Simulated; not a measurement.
## Cr₃Ge: stable or not

It was relaxed at this level from a Materials Project cell.

Level of theory: DFT PBE, scalar-relativistic, plane waves, PAW. Settings of the last relaxation (8-atom cell): 420 eV, 8×8×8 k points, Gaussian smearing of 0.10 eV, no spin polarisation.

Space group Pm-3n (No. 223). a = 4.583 Å, b = 4.583 Å, c = 4.583 Å, α = 90.00°, β = 90.00°, γ = 90.00°
| atom | site | symmetry | x | y | z |
| --- | --- | --- | --- | --- | --- |
| Cr | 6c | -4m.2 | 0.2500 | 0.0000 | 0.5000 |
| Ge | 2a | m-3. | 0.0000 | 0.0000 | 0.0000 |

The zero of energy is the elements' standard structures at the same level; no fitted shifts are applied.

Q: These tests were run: energy against the elements; phonons at Γ. What do they show?

A:

```tsv
test	result
energy against the elements	−0.11 eV/atom
phonons at Γ	lowest optical mode 150 cm⁻¹
```

It fails none of these tests. Competing phases weren't compared here. Phonons away from Γ weren't computed.

Trial moments died out on the coarse mesh, so the last step has no spin; another magnetic start might hold. The run for the phonons used an 8×8×8 k mesh and Fermi–Dirac smearing of 0.15 eV.

Wall time of the runs, where recorded: PBE single point (8 atoms), 41 s; PBE cell relaxation (2 runs, 8 atoms), 2 to 2.4 min each; PBE phonon run, 33 min. They ran on one thread of Intel Xeon at 2.5 GHz (Skylake/Cascade Lake). This isn't a like-for-like benchmark. The hosts were shared, so the times are rough. The program was a development build.
